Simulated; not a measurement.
## Compressing Li3Sb: a fit and a missing row

Li3Sb, Fm-3m, a = 6.550 Å. The structure is a COD entry; whether it is the stable form wasn't checked. The program: PBE, PAW, 420 eV, Γ-centred 8×8×8 mesh on 4 atoms, Gaussian smearing 0.02 eV; no spin polarisation. Symmetry fixes shape and atoms, so the cell is only scaled; pressure is positive in compression.

| V (Å³/atom) | P (GPa) |
| --- | --- |
| 15.456 | 5.30 |
| 15.983 | ? |
| 16.510 | 2.26 |
| 17.037 | 1.05 |
| 17.564 | 0.00 |
| 18.091 | -0.91 |
| 18.617 | -1.69 |
| 19.320 | -2.57 |

**Question.** Take V0 = 17.564 Å³/atom, fit the third-order Birch–Murnaghan form to the other rows, and predict the missing pressure.

**Answer.** With the Eulerian strain f = ½[(V0/V)^(2/3) − 1] and y = P/[3f(1 + 2f)^(5/2)], the form is the line y = B0 + 1.5 B0 (B0′ − 4) f. Rows (f, y): 0.04449, 32.1; 0.02106, 32.3; 0.01026, 32.4; -0.00976, 32.6; -0.01904, 32.6; -0.03078, 32.6. Means f = 0.002705, y = 32.433; Σ(Δf)² = 0.003889, ΣΔfΔy = -0.02791; the slope is their ratio. y = 32.45 − 7.176 f GPa, so B0 = 32.5 GPa and B0′ = 4 + 2 × (-7.176)/(3 × 32.45) = 3.85. At V = 15.983, f = 0.03245, y = 32.22 and P = 3.67 GPa. The run gave 3.67 GPa, the same to the digits shown.

Cost: 8 runs of about 0.45 core-minutes in all, on Arm Neoverse V1 (shared hosts).